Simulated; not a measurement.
**BaO (P6_3/mmc), axial (c/a) deformation path**

All numbers below come from DFT LDA, scalar-relativistic, plane waves, PAW. Cutoff 420 eV, Γ-centred 9×9×6 k-points, Gaussian smearing of 0.05 eV. Spin–orbit coupling is left out, which matters for the heavy elements here. No spin polarisation. Energies are free energies at this smearing, counted from the undisturbed cell; pressure is positive in compression.

The undisturbed cell (as given, not relaxed at this level; it stands at -6.2 GPa; this form isn't the usual structure):

```
CELL_PARAMETERS angstrom
3.81863 0.00000 0.00000
-1.90932 3.30703 0.00000
0.00000 0.00000 6.65420
ATOMIC_POSITIONS crystal
Ba 0.33333 0.66667 0.25000
Ba 0.66667 0.33333 0.75000
O 0.00000 0.00000 0.50000
O 0.00000 0.00000 0.00000
```

At fixed volume and fractional coordinates, lengths along (0.000, 0.000, 1.000) are scaled against those across it; ρ is that ratio over its starting value.

```
    ρ  ΔE (meV/atom) pressure (GPa) gap on the mesh (eV)
0.800          241.0            -6.2                  1.18
0.850          128.6            -6.0                  1.69
0.920           33.4            -5.9                  2.18
0.960            7.4            -6.0                  2.34
1.000            0.0            -6.2                  2.44
1.050           15.2            -6.5                  2.47
1.100           55.8            -7.0                  2.39
1.200          208.3            -8.0                  1.99
1.300          448.1            -9.0                  1.36
```

Cost: 9 runs of about 1.4 core-minutes in all, on Arm Neoverse N1 (shared hosts).